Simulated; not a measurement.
The system is Ga2O3.

```
CELL_PARAMETERS angstrom
2.58793 1.46547 4.36517
-2.35919 1.54186 4.21337
0.18053 -3.38036 4.40910
ATOMIC_POSITIONS crystal
Ga 0.32497 0.37031 0.35198
Ga 0.14725 0.14440 0.13974
Ga 0.64084 0.65814 0.63337
Ga 0.84656 0.85934 0.85638
O 0.55723 0.95958 0.24782
O 0.24925 0.55421 0.94763
O 0.95847 0.24755 0.54997
O 0.44957 0.04090 0.75391
O 0.74629 0.43623 0.08054
O 0.07956 0.72935 0.43867
```

Base run:

* Program: an electronic-structure code
* Functional: PBE
* Potentials or basis: built-in PAW
* Cutoff: 420 eV (not typed: the program's choice for these potentials)
* k mesh: 5 × 5 × 4
* Occupations: fermi-dirac, width 0.05 eV
* Spin: no spin polarisation

Its results: band gap on the k mesh 1.48 eV, indirect (least direct gap 1.50 eV); pressure -0.6 GPa; largest force 4.970 eV/Å.

Task: The run is repeated on the same cell with these changes: cutoff from 420 eV (not typed: the program's choice for these potentials) to 300 eV; k mesh from 5 × 5 × 4 to 7 × 7 × 6. What comes out?

Result: Band gap on the k mesh 1.39 eV, indirect (least direct gap 1.44 eV); pressure -1.5 GPa; largest force 5.435 eV/Å.

Caveats: odd divisions of the mesh miss points on the zone boundary, where band edges often lie, so the gap on the mesh can be too wide; forces of over 1 eV/Å show positions far from the minimum, so gaps and moduli don't describe the material at rest; the pressure holds a Pulay correction of +31.1 GPa for the finite cutoff (some runs); the cutoff lies under the one recommended for these potentials (some runs).

A k mesh can miss the band edges.

Run times: of two timed runs behind this (PBE single point; inputs of 10 atoms), the shorter took 4.7 s of wall time and the longer 12 s, on 4 threads of Intel Xeon Platinum 8375C (Ice Lake). Launch command: `dft run input.yaml --threads 4 --pin off --max-ram 11264MiB --backend cpu --events-out ev --progress --plain --runs-dir out`. The hosts were shared, so the times are rough. The program was a development build.
